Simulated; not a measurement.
## Structures of GaN: which is lowest?

Plane-wave DFT with scalar-relativistic PAW potentials, cutoff 500 eV, Γ-centred meshes chosen by cell and gap, Gaussian smearing with energies taken to zero width. Every cell was relaxed (cell and atoms) in a run of its own, within the symmetry of its start. Functional: r2SCAN.

Relaxed structures (starts from databases or built by putting these elements on another compound's sites):
A. P6_3mc, 4 atoms in the computed cell, a = 3.183 Å, c = 5.184 Å; sites (symmetry × multiplicity) Ga 3m. × 2, N 3m. × 2; start: database
B. P6_3mc, 8 atoms in the computed cell, a = 3.126 Å, c = 10.349 Å; sites (symmetry × multiplicity) Ga 3m. × 2 + 3m. × 2, N 3m. × 2 + 3m. × 2; start: database
C. F-43m, 2 atoms in the computed cell, a = 4.498 Å; sites (symmetry × multiplicity) Ga -43m × 4, N -43m × 4; start: database
D. P6_3/mmc, 4 atoms in the computed cell, a = 3.300 Å, c = 4.756 Å; sites (symmetry × multiplicity) Ga -6m2 × 2, N -6m2 × 2; start: built
E. Fmm2, 2 atoms in the computed cell, a = 3.236 Å, b = 6.354 Å, c = 5.453 Å; sites (symmetry × multiplicity) Ga mm2 × 4, N mm2 × 4; start: built

**Question.** Rank them by energy. Could pressure change the order?

**Answer.**
| structure | group | E − E(lowest) (meV/atom) | V (Å³/atom) | gap on mesh (eV) |
| --- | --- | --- | --- | --- |
| A | P6_3mc | 0.0 | 11.37 | 2.35 |
| C | F-43m | 7.1 | 11.37 | 2.17 |
| D | P6_3/mmc | 249 | 11.21 | 1.87 |
| B | P6_3mc | 295 | 10.95 | 1.77 |
| E | Fmm2 | 398 | 14.02 | 1.40 |

A is lowest, 7 meV/atom under C. B is denser by 0.42 Å³/atom, so pressure favours it: ΔE/ΔV, with ΔE in eV and 1 eV/Å³ = 160.2 GPa, gives about 111 GPa for equal enthalpy if both cells were rigid; at such pressures compression changes ΔV much, so this is a scale only. Other structures may lie lower than all of these, and vibrations aren't counted.

Time and hardware: 5 timed runs behind this (r2SCAN cell relaxation; inputs of 2 to 8 atoms) took 18 s to 7.1 min of wall time each (median 30 s), on 1 to 8 threads of various AMD EPYC and Intel Xeon processors (where recorded). Launch command of the longest: `dft run input.yaml --threads 2 --pin off --max-ram 5120MiB --backend cpu --events-out ev --progress --plain --runs-dir out`. Some hosts were shared, so the times are rough. The program was a development build.
